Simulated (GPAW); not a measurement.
Here is a GPAW 26.7.0 calculation.

File run.py:

```python
import json
import numpy as np
from ase.dft.bandgap import bandgap
from ase.io import read, write
from ase.units import GPa
from gpaw import GPAW, PW, setup_paths

setup_paths.insert(0, '.')

atoms = read('NbRu.xyz')

calc = GPAW(mode=PW(510),
            xc='WC',
            kpts={'size': (8, 8, 8), 'gamma': True},
            occupations={'name': 'fermi-dirac', 'width': 0.05},
            nbands=28,
            convergence={'density': 1e-05, 'energy': 1e-05},
            maxiter=150,
            txt='gpaw.txt')
atoms.calc = calc
energy = atoms.get_potential_energy()
forces = atoms.get_forces()
stress = atoms.get_stress()
calc.write('gs.gpw')
write('result.traj', atoms)
print(f'Energy: {energy:.6f} eV')
print('Forces (eV/A):')
print(forces.round(4))
print('Stress (GPa):', (stress / GPa).round(3))
print('Fermi level:', round(calc.get_fermi_level(), 4), 'eV')
print(f'Gap: {bandgap(calc)[0]:.4f} eV, direct: {bandgap(calc, direct=True)[0]:.4f} eV')

size = (12, 12, 12)
dense = calc.fixed_density(kpts={'size': size, 'gamma': True}, update_fermi_level=True,
                           convergence={'bands': 'CBM+2.0', 'eigenstates': 1e-7}, txt='dense.txt')
ef = dense.get_fermi_level()
index = np.round(dense.get_bz_k_points() * size).astype(int) % size
recip = 2 * np.pi * atoms.cell.reciprocal()
sheets = []
for s, e_kn in enumerate(dense.eigenvalues()):
    for n in range(e_kn.shape[1] - 2):
        if e_kn[:, n].min() < ef < e_kn[:, n].max():
            e = np.empty(size)
            e[tuple(index.T)] = e_kn[dense.get_bz_to_ibz_map(), n] - ef
            de = np.array([(np.roll(e, -1, c) - np.roll(e, 1, c)) * size[c] / 2 for c in range(3)])
            v = np.linalg.norm(np.einsum('vc,cxyz->vxyz', np.linalg.inv(recip), de), axis=0)
            w = np.exp(-(e / 0.1)**2) / (0.1 * np.pi**0.5)
            sheets.append({'spin': s, 'band': n, 'filled': (e < 0).mean(), 'dos': w.mean(), 'bottom': e.min(), 'top': e.max(),
                           'velocity': (w * v).sum() / w.sum() * 1.519267e5, 'slice': e[:, :, 0].round(3).tolist()})
            print(f'spin {s} band {n}: filled share {sheets[-1]["filled"]:.3f}, from {e.min():.3f} to {e.max():.3f} eV,',
                  f'{w.mean():.3f} states/eV, mean velocity {sheets[-1]["velocity"]:.3e} m/s')
print('Fermi level on the dense mesh:', round(ef, 4), 'eV,', len(sheets), 'sheets')
json.dump({'ef': ef, 'sheets': sheets}, open('fermi.json', 'w'))
```

NbRu.xyz

```xyz
2
Lattice="3.1840000000 0.0000000000 0.0000000000 0.0000000000 3.1840000000 0.0000000000 0.0000000000 0.0000000000 3.1840000000" Properties=species:S:1:pos:R:3 pbc="T T T"
Ru     1.5920000000      1.5920000000      1.5920000000
Nb     0.0000000000      0.0000000000      0.0000000000
```

Potentials or basis: PAW data sets generated in the run's folder for this functional, pw.

Run with:

```sh
$ gpaw-setup -f WC Nb Ru
$ OMP_NUM_THREADS=1 python run.py
```

(1) Predict the pressure.

(2) What does it give for the band gap on the k mesh?

Results:

(1) -9.3 GPa.

(2) none (metal or under the smearing width).

Caveat: the cutoff is short for stress and forces, so pressures can be off by a GPa or more.

Cost: the GPAW run behind this took 36 s of wall time on one thread of Arm Neoverse V2. The host was shared with other jobs.
